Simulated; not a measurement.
KFeN: single point with RPBE

The system is KFeN.

```
Fe K N
1.0
     1.54084    0.88960    5.51026
    -1.54084    0.88960    5.51026
     0.00000   -1.77921    5.51026
Fe K N
1 1 1
Direct
  0.53582 0.53582 0.53582
  0.02897 0.02897 0.02897
  0.22726 0.22726 0.22726
```

The cell comes from a database or a generator and needn't be the stable form of this composition.

| Quantity | Value |
| --- | --- |
| Program | unnamed code |
| Task | single point |
| Functional | RPBE |
| Potentials or basis | built-in PAW |
| Cutoff | 420 eV (not typed: the program's choice for these potentials) |
| k mesh | 10 × 10 × 10 |
| Occupations | gaussian, width 0.05 eV |
| Spin | collinear spin, ferromagnetic start |
| Starting moments | [3.0, 0.0, 0.0] μB |

```json
{
 "Pressure": "2.9 GPa",
 "Largest force": "0.076 eV/Å",
 "Band gap on the k mesh": "0.47 eV, indirect (least direct gap 0.89 eV)",
 "Net moment": "0.00 μB per cell",
 "Absolute moment": "0.00 μB per cell"
}
```

Forces on the atoms (eV/Å):
```
Fe   0.000  0.000 -0.076
K    0.000  0.000  0.057
N    0.000  0.000  0.019
```

Stress tensor (GPa, compression positive):
```
2.96 0.00 0.00
0.00 2.96 0.00
0.00 0.00 2.74
```

Levels at points of the mesh, in eV from the valence-band top:
Spin up:
| k point | band 13 | band 14 | band 15 | band 16 | band 17 | band 18 |
| --- | --- | --- | --- | --- | --- | --- |
| (0.00, 0.00, 0.00) | -1.80 | -0.47 | -0.47 | 1.63 | 3.87 | 3.87 |
| (0.00, 0.00, -0.50) | -0.90 | -0.67 | -0.51 | 0.70 | 1.29 | 1.57 |
| (0.00, -0.50, -0.50) | -1.07 | -0.74 | -0.53 | 0.78 | 1.34 | 2.55 |
| (-0.50, -0.50, -0.50) | -1.20 | -0.46 | -0.46 | 1.68 | 3.79 | 3.82 |
Spin down:
```csv
k point,band 11,band 12,band 13,band 14,band 15,band 16,band 17,band 18,band 19,band 20
"(0.00, 0.00, 0.00)",-5.20,-4.35,-1.80,-0.47,-0.47,1.63,3.87,3.87,3.87,5.93
"(0.00, 0.00, -0.50)",-3.95,-3.90,-0.90,-0.67,-0.51,0.70,1.29,1.57,3.36,5.80
"(0.00, -0.50, -0.50)",-4.06,-3.94,-1.07,-0.74,-0.53,0.78,1.34,2.55,3.51,6.08
"(-0.50, -0.50, -0.50)",-5.20,-4.91,-1.20,-0.46,-0.46,1.68,3.79,3.82,3.82,5.95
```

Wall time 19 s on 2 threads of Arm Neoverse V2, with other jobs on the host, peak memory 0.51 GiB.

Caveat: the starting moments collapsed, and a magnetic state may lie lower; the PAW data sets come from PBE, with cores solved anew for the run's functional, which leaves a small shift of forces and pressure; the starting moments weren't kept. A hybrid or GW would open this gap; RPBE tends to underestimate it.
